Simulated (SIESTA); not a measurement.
Runs of SIESTA 5.4.2 on Te3As2 (Kalgoorlieite). Symmetry: C2/m, No. 12, monoclinic system. The conventional cell has a = 14.357 Å, b = 4.020 Å, c = 9.899 Å, α = 90.00°, β = 95.11°, γ = 90.00°. Around Te (site symmetry m) lie 3 As at 2.76 to 2.82 Å. Te (site symmetry m) is surrounded by 3 As at 2.65 to 2.95 Å. Te (site symmetry m) is surrounded by 3 As at 2.74 to 2.99 Å. Around As (site symmetry m) lie 3 Te at 2.65 to 2.74 Å. Around As (site symmetry m) lie 6 Te at 2.76 to 2.99 Å. 

```csv
task,level,potentials or basis,k mesh,gap on the mesh (eV),pressure (GPa),V0 of scaled cells (Å³/atom),B0 (GPa),largest force (eV/Å)
band structure,PBEsol,"PseudoDojo 0.4 standard (PBEsol files), DZP (energy shift 0.003 Ry; two zetas on semicore shells)",7 × 7 × 3,0.38,1.4,-,-,(a)
equation of state,PBEsol,"PseudoDojo 0.4 standard (PBEsol files), DZP (energy shift 0.003 Ry; two zetas on semicore shells)",5 × 5 × 2,-,-,29.15,54,-
equation of state,LDA,"PseudoDojo 0.4 standard (LDA files), DZP (energy shift 0.003 Ry; two zetas on semicore shells)",5 × 5 × 2,-,-,(b),58,-
band structure,LDA,"PseudoDojo 0.4 standard (LDA files), DZP (energy shift 0.003 Ry; two zetas on semicore shells)",7 × 7 × 3,0.39,0.2,-,-,(c)
```

Alike in all rows: no spin polarisation; cell as given; smearing fermi-dirac 0.05 eV; grid cutoff 500 Ry; energy shift 0.003 Ry.

Problem. Fill in the values left out.

Solution. (a) 0.66; (b) 28.58; (c) 0.58.

Caveats: the basis of atomic orbitals isn't converged, which shifts pressures, moduli and gaps; spin-orbit coupling is left out, which moves the levels of the heavy elements (some runs); the cell was scaled at fixed shape and fractional positions, which overstates the stiffness of a crystal with free parameters, most of all of layers and chains (some runs).

A k mesh can miss the band edges, and the runs leave out spin-orbit coupling on As, Te.

Not every run made on this cell is shown here.

Wall times with 10 atoms in the input: LDA band structure, 4.1 min; PBEsol band structure, 4.6 min; LDA equation of state, 20 min; PBEsol equation of state, 25 min. They ran on one thread of Arm Neoverse V2 or Intel Xeon 6975P-C (Granite Rapids). Each time covers all that its run computed. The hosts were shared, so the times are rough.
